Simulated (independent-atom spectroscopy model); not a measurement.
**Electron backscattering and penetration of BaAg₂GeSe₄**

Material: BaAg₂GeSe₄, density 5.821 g/cm³ (from a cell in the Crystallography Open Database). Monte Carlo simulation with 6000 electron tracks, free-atom Dirac elastic cross sections and the Joy-Luo stopping power; no straggling, secondaries or channelling.

Beam tilt 45° from the normal.

```
beam (keV)  backscatter coefficient  mean exit energy / beam energy  depth holding 99 % of tracks (nm)  median deposition depth (nm)  radius holding 90 % of exits (nm)
         3                     0.45                            0.73                                 81                            21                                 47
        30                     0.48                            0.77                               3000                           840                               1700
        50                     0.49                            0.78                               7100                          2000                               4000
```

Run: 2.3 s of CPU time on 1 thread of Intel(R) Xeon(R) Processor @ 2.60GHz (shared host), peak memory 0.87 GiB.
